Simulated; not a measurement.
Crystal: BiO.

```
Bi O
1.0
     1.99990    1.15464    3.12233
    -1.99990    1.15464    3.12233
     0.00000   -2.30928    3.12233
Bi O
1 1
Direct
  0.00727 0.00727 0.00727
  0.26773 0.26773 0.26773
```

The cell comes from a database or a generator and needn't be the stable form of this composition.

Program: an electronic-structure code. Alike in all runs: no spin polarisation; cell as given; k mesh 8 × 8 × 8; cutoff (eV) 295; basis error allowed 0.001 eV/atom.

**Question.** Order these runs on this cell by their pressure, lowest first.
A. level RPBE; potentials or basis all-electron LAPW, scalar-relativistic; smearing gaussian 0.1 eV
B. level PBE; potentials or basis all-electron LAPW, scalar-relativistic; smearing fermi-dirac 0.05 eV
C. level PBEsol; potentials or basis all-electron LAPW, non-relativistic; smearing fermi-dirac 0.05 eV
D. level LDA; potentials or basis all-electron LAPW, scalar-relativistic; smearing fermi-dirac 0.05 eV

**Answer.** D (-5.0 GPa), C (-1.5 GPa), B (0.4 GPa), A (2.5 GPa).

Caveats: an odd number of electrons without spin polarisation forces a metal; a magnetic or distorted state may lie lower; relativity is left out, which matters for the heavier elements (some runs).

Not every run made on this cell is shown here.

Wall times with 2 atoms in the input: LDA band structure, 41 s; RPBE single point, 52 s; PBEsol band structure, 73 s; PBE single point, 79 s. They ran on one thread of various Arm Neoverse and Intel Xeon processors. The times give a sense of scale, and aren't a controlled comparison. The hosts were shared, and the program was a development build.
